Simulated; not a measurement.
Runs of the program on SnP. Symmetry: Fm-3m, No. 225, cubic system. Conventional cell: a = 5.559 Å, b = 5.559 Å, c = 5.559 Å, α = 90.00°, β = 90.00°, γ = 90.00°. Sn (site symmetry m-3m) is surrounded by 6 P at 2.78 Å. P (site symmetry m-3m) is surrounded by 6 Sn at 2.78 Å. The cell comes from a database or a generator and needn't be the stable form of this composition.

| task | level | potentials or basis | spin | cell | k mesh | cutoff (eV) | smearing | other keys | mesh quality | gap on the mesh (eV) | pressure (GPa) |
| --- | --- | --- | --- | --- | --- | --- | --- | --- | --- | --- | --- |
| single point | PBE0+D4 | NC | off | as given | 5 × 5 × 5 | 980 | methfessel-paxton 0.1 eV | - | coarse | none | -4.2 |
| single point | r2SCANh+D4 | PseudoDojo standard (PBE files) | off | as given | 5 × 5 × 5 | 980 | tetrahedron uncorrected | basis.xc_grid = 3; scf.occupations.width = left out; … | coarse | none | -1.8 |
| density of states | PBE+D4 | PseudoDojo stringent (PBE files) | SOC, no magnetisation | as given | 8 × 8 × 8 | 1388 | methfessel-paxton 0.1 eV | - | not flagged | none | -1.7 |
| electrostatic potential | r2SCAN0+D3(BJ) | PseudoDojo standard (LDA files) | off | volume scaled by 0.92 | 5 × 5 × 5 | 980 | gaussian 0.02 eV | - | coarse | none | (a) |
| single point | SVWN5 | built-in PAW | collinear, random start | atoms moved at random, drawn with an rms of 0.15 Å | 6 × 6 × 6 | 420 | methfessel-paxton 0.025 eV | - | not flagged | none | -2.8 |

Question: Fill in the values left out.

Answer: (a) 0.5.

Caveats: some runs use coarse meshes; pairwise dispersion overbinds metals, which lowers pressure and volume (some runs); the potentials were made for another functional, which shifts forces and pressure (some runs); the thresholds are loose for stress (some runs); the meta-GGA runs on potentials made for a GGA (some runs); the dispersion damping was fitted for another functional or another form of the correction (some runs); the PAW data sets come from PBE, with cores solved anew for the run's functional, which leaves a small shift of forces and pressure (some runs); the starting moments weren't kept (some runs).

A k mesh can miss the band edges, and rows without SOC leave out spin-orbit coupling on Sn.

A gap of «none» marks a metal or a gap under the smearing width.

The runs don't all hold the same shells in valence.

Cost: 5 timed runs behind this (inputs of 2 atoms) took 21 s to 1.9 min of wall time each (median 66 s), on one thread of Arm Neoverse V1. For example: SVWN5 single point, 21 s; r2SCANh+D4 single point, 57 s; PBE0+D4 single point, 66 s. Launch command: `dft run input.yaml --threads 1 --pin off --max-ram 2560MiB --backend cpu --events-out ev --progress --plain --runs-dir out`. The times give a sense of scale, and aren't a controlled comparison. The hosts were shared, and the program was a development build.
